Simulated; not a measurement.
# A crystal of composition CdH6N2Cl2 at more than one level of theory

Plane-wave PAW calculations, scalar-relativistic unless spin-orbit coupling is named; Γ-centred meshes, relaxations with the symmetry kept. Pressure is positive in compression. No spin polarisation at the first level.

Cutoff 420 eV; k points 4×4×6 on the computed 11-atom cell (Γ-centred); Gaussian smearing, width 0.02 eV; no spin polarisation.

Structure relaxed with PBE+D3(BJ):

```yaml
crystal:
  lattice:
    - [4.10821, -4.03531, 0.01611]
    - [4.10821, 4.03531, 0.01611]
    - [-0.12072, 0.00000, 3.99522]
  atoms:
    - { symbol: Cd, position: [0.01346, 0.98654, 0.00000] }
    - { symbol: H, position: [0.79575, 0.56560, 0.84591] }
    - { symbol: H, position: [0.43440, 0.20425, 0.15409] }
    - { symbol: H, position: [0.68929, 0.65879, 0.20428] }
    - { symbol: H, position: [0.23163, 0.40832, 0.15005] }
    - { symbol: H, position: [0.34121, 0.31071, 0.79572] }
    - { symbol: H, position: [0.59168, 0.76837, 0.84995] }
    - { symbol: N, position: [0.28823, 0.26059, 0.02578] }
    - { symbol: N, position: [0.73941, 0.71177, 0.97422] }
    - { symbol: Cl, position: [0.77967, 0.22033, 0.50000] }
    - { symbol: Cl, position: [0.24727, 0.75273, 0.50000] }
```

| level | cell | cutoff (eV) | k mesh | primitive cell | V (Å³/atom) | P (GPa; residual where relaxed) | gap on mesh (eV) |
| --- | --- | --- | --- | --- | --- | --- | --- |
| PBE+D3(BJ) | relaxed | 420 | 4×4×6 | a = 5.76 Å, b = 5.76 Å, c = 4.00 Å, α = 91.07°, β = 91.07°, γ = 88.97° | 12.0 | 0.00 | 3.56 |
| PBE+D3(BJ) with spin-orbit coupling | same cell | 420 | 4×4×6 | a = 5.76 Å, b = 5.76 Å, c = 4.00 Å, α = 91.07°, β = 91.07°, γ = 88.97° | 12.0 | -0.02 | 3.56 |

Cost: 2 runs of about 2.8 core-minutes in all, on Arm Neoverse V1 (shared hosts).